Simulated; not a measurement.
Before relaxation, (001) slab as cut from the bulk (GaSb, P6_3mc (No. 186), (0 0 1) face):

```
CELL_PARAMETERS angstrom
4.37980 0.00000 0.00000
-2.18990 3.79302 0.00000
0.00000 0.00000 26.73216
ATOMIC_POSITIONS crystal
Sb 0.33333 0.66667 0.28056
Ga 0.66667 0.33333 0.31452
Sb 0.66667 0.33333 0.41553
Ga 0.33333 0.66667 0.44949
Sb 0.33333 0.66667 0.55051
Ga 0.66667 0.33333 0.58447
Sb 0.66667 0.33333 0.68548
Ga 0.33333 0.66667 0.71944
```

Computed with DFT PBE, scalar-relativistic, plane waves, PAW. Plane waves to 420 eV, a k mesh through Γ of 9×9×1 on the computed 8-atom cell and Gaussian smearing (0.10 eV); no spin polarisation. The cell repeats along c with a dipole correction in the vacuum.

All atoms are free. The cell is fixed. Force threshold 0.02 eV/Å.

(1) Where does it end?

Results:

(1) The energy falls by 0.031 eV in 4 steps, to:

```yaml
crystal:
  lattice:
    - [4.37980, 0.00000, 0.00000]
    - [-2.18990, 3.79302, 0.00000]
    - [0.00000, 0.00000, 26.73216]
  atoms:
    - { symbol: Sb, position: [0.33333, 0.66667, 0.27744] }
    - { symbol: Ga, position: [0.66667, 0.33333, 0.31298] }
    - { symbol: Sb, position: [0.66667, 0.33333, 0.41620] }
    - { symbol: Ga, position: [0.33333, 0.66667, 0.44941] }
    - { symbol: Sb, position: [0.33333, 0.66667, 0.55166] }
    - { symbol: Ga, position: [0.66667, 0.33333, 0.58436] }
    - { symbol: Sb, position: [0.66667, 0.33333, 0.68883] }
    - { symbol: Ga, position: [0.33333, 0.66667, 0.71911] }
```

The reference crystal is the wurtzite form of GaSb, which isn't its usual structure.

Cost: 1 run of about 4.3 core-minutes, on Intel Xeon Processor @ 2.70GHz (shared hosts).